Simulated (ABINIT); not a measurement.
CuNiAu, 3 atoms in the cell. Symmetry: P3m1, No. 156, trigonal system. The conventional cell has a = 2.746 Å, b = 2.746 Å, c = 6.341 Å, α = 90.00°, β = 90.00°, γ = 120.00°. Au (site symmetry 3m) is surrounded by 3 Ni at 2.71 Å and 3 Cu at 2.74 Å and 6 Au at 2.75 Å. Around Cu (site symmetry 3m) lie 3 Ni at 2.48 Å and 3 Au at 2.74 Å and 6 Cu at 2.75 Å. Ni (site symmetry 3m) is surrounded by 3 Cu at 2.48 Å and 3 Au at 2.71 Å and 6 Ni at 2.75 Å. The cell comes from a database or a generator and needn't be the stable form of this composition.

| Property | Result |
| --- | --- |
| Program | ABINIT 10.8.3 (patched build) |
| Task | band structure |
| Functional | PBEsol |
| Potentials or basis | JTH PAW PBE v2.0 |
| Cutoff | 1116 eV |
| k mesh | 7 × 7 × 2 |
| Occupations | fermi-dirac, width 0.05 eV |
| Spin | collinear spin, ferromagnetic start |
| Starting moments | [0.0, 0.6, 1.0] μB |
| Fine-grid cutoff | 1714.32 eV |

Potentials or basis: JTH PAW PBE v2.0.

The run is started by

```console
$ abinit run.abi > log 2>&1
```

Hardware: 1 thread of Arm Neoverse V2, on a shared host.

Task: How long does it take, and how much memory?

Result: Run time: 21 min on 1 thread of Arm Neoverse V2 (shared host), peak memory 0.63 GiB. Counts: scf iterations 34, mpi ranks 1, k points 16, bands 30, plane waves 3530.
